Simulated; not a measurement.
CrAgS2, 4 atoms in the cell. Symmetry: R3m, No. 160, trigonal system. The conventional cell has a = 3.497 Å, b = 3.497 Å, c = 20.481 Å, α = 90.00°, β = 90.00°, γ = 120.00°. Ag (site symmetry 3m) has 4 S at 2.36 to 2.71 Å as nearest neighbours. Cr (site symmetry 3m) is surrounded by 6 S at 2.39 to 2.45 Å. Around S (site symmetry 3m) lie 3 Cr at 2.45 Å and 3 Ag at 2.71 Å. Around S (site symmetry 3m) lie 1 Ag at 2.36 Å and 3 Cr at 2.39 Å. 

```yaml
Program: an electronic-structure code
Task: relaxation of cell and atoms
Functional: BLYP
Potentials_or_basis: built-in PAW
Cutoff: "420 eV (not typed: the program's choice for these potentials)"
k_mesh: 9 × 9 × 9
Occupations: fermi-dirac, width 0.05 eV
Spin: collinear spin, ferromagnetic start
Starting_moments: "[0.0, 3.0, 0.0, 0.0] μB"
```

Potentials or basis: built-in PAW.

The run is started by

```console
$ dft run input.yaml --threads 2 --pin off --max-ram 5120MiB --backend cpu --events-out ev --progress --plain --runs-dir out
```

Hardware: 2 threads of Arm Neoverse V2 (shared host).

**Question.** Estimate the wall time of this run.

**Answer.** Run time: 2.2 min on 2 threads of Arm Neoverse V2, with other jobs on the host, peak memory 0.57 GiB. Counts: scf iterations 68, plane waves 1517, k points 85, bands 29, ion steps 8.
